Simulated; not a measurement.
Crystal: Li3Al2.

```xyz
5
Lattice="2.2169 1.2800 4.7064 -2.2169 1.2800 4.7064 0.0000 -2.5599 4.7064" Properties=species:S:1:pos:R:3 pbc="T T T"
Al    0.0000    0.0000   11.3468
Al    0.0000    0.0000    2.7723
Li    0.0000    0.0000    0.0000
Li    0.0000    0.0000    5.6788
Li    0.0000    0.0000    8.4403
```

The cell comes from a database or a generator and needn't be the stable form of this composition.

* Program: an electronic-structure code
* Task: single point
* Functional: PBE
* Potentials or basis: built-in PAW
* Cutoff: 420 eV (not typed: the program's choice for these potentials)
* k mesh: 7 × 7 × 7
* Occupations: fermi-dirac, width 0.05 eV
* Spin: no spin polarisation

On this cell: pressure 0.4 GPa; largest force 0.110 eV/Å; band gap on the k mesh none (metal or under the smearing width).

The same run follows on a disturbed copy (atoms moved at random, drawn with an rms of 0.05 Å):

```
Al Li
1.0
     2.21695    1.27995    4.70636
    -2.21695    1.27995    4.70636
     0.00000   -2.55991    4.70636
Al Li
2 3
Direct
  0.81723 0.79597 0.79736
  0.18698 0.21049 0.19294
  0.00317 0.99347 0.00386
  0.40046 0.40431 0.39285
  0.59793 0.59569 0.60450
```

Question: What does the disturbed cell give?

Answer: The energy (extrapolated to zero smearing) moves by +6.2 meV/atom; pressure 0.5 GPa; largest force 0.497 eV/Å; band gap on the k mesh none (metal or under the smearing width).

Forces on the atoms (eV/Å):
```
Al  -0.484 -0.004 -0.113
Al   0.487 -0.064  0.076
Li  -0.054  0.040 -0.005
Li   0.113 -0.039  0.129
Li  -0.062  0.068 -0.086
```

Stress tensor (GPa, compression positive):
```
 0.69 -0.09  0.26
-0.09  0.70 -0.06
 0.26 -0.06  0.10
```

Cost: of two timed runs behind this (PBE single point; inputs of 5 atoms), the shorter took 0.65 s of wall time and the longer 2.6 s, on 2 threads of AMD EPYC 9B45 (Zen 5). Launch command: `dft run input.yaml --threads 2 --pin off --max-ram 5120MiB --backend cpu --events-out ev --progress --plain --runs-dir out`. The hosts were shared with other jobs. The program was a development build.
